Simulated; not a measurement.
A series in displacement on BAs

Results calculated with an electronic-structure code, not measured. All atoms of one element of a crystal moved along a line, all else fixed, by plane-wave density functional theory with PAW datasets, free energies less that of the undisturbed cell, pressure positive in compression; scalar-relativistic.

The cell before atoms are moved (space group F-43m, No. 216):
```
BAs
1.0
      0.0000     2.3885     2.3885
      2.3885     0.0000     2.3885
      2.3885     2.3885     0.0000
B As
1 1
Direct
  0.00000 0.00000 0.00000
  0.75000 0.75000 0.75000
```

Settings of every row: functional PBE; dispersion none; spin none; wave cutoff 420 eV; k mesh 12x12x12; occupations gaussian; smearing width 0.05 eV; k shift 0x0x0; start as given; moved element As; direction 0.57735, 0.57735, 0.57735 Cartesian unit vector.

Limits: gap closes along the scan on a mesh chosen for the insulator; reference crystal is not relaxed; semilocal functionals tend to give too small a gap; no spin-orbit coupling, which shifts gaps with heavier elements (BAs).

```csv
row,displacement (Å),force along direction (eV/Å summed over the moved atoms),energy change (eV a cell),pressure (GPa),gap on mesh (eV)
1,-0.2,2.2371,0.2611,4.593,0
2,-0.15,1.89,0.1569,3.899,0
3,-0.1,1.3962,0.0742,3.321,0.32
4,-0.05,0.7633,0.0196,2.92,0.769
5,0,0,0,2.77,1.192
6,0.05,-0.8981,0.0219,2.946,0.969
7,0.1,-1.9376,0.0922,3.528,0.703
8,0.15,?,?,?,?
9,0.175,-3.7854,0.3045,5.363,0.223
10,0.2,-4.4763,0.4077,6.275,0
```

Question: what force along direction should row 8 give?

Worked fit of force along direction. Take t = displacement, in Å. The shown rows have t = -0.2, -0.15, -0.1, -0.05, 0, 0.05, 0.1, 0.175, 0.2. Least squares give force along direction = 0.0049 − 16.75591 × t − 28.0536 × t² eV/Å summed over the moved atoms; a straight line predicts inner rows, each left out in turn, worse (root mean square 0.41 against 0.009 eV/Å summed over the moved atoms). The rows lie off it by 0.0032, 0.0029, -0.0038, -0.0093, -0.0049, 0.0049, 0.0136, 0.0011, -0.0079 (root mean square 0.0068 eV/Å summed over the moved atoms). The withheld row has t = 0.15, so the fit gives 0.0049 − 16.75591 × (0.15) − 28.0536 × (0.15)² = -3.1397 eV/Å summed over the moved atoms.

The calculation gave -3.1289 eV/Å summed over the moved atoms. The fit lies 0.0108 eV/Å summed over the moved atoms (0.16 % of the column's range) below it; its largest miss of a shown row is 0.0136 eV/Å summed over the moved atoms.

The other values of row 8: energy change 0.2182 eV a cell; pressure 4.607 GPa; gap on mesh 0.393 eV.
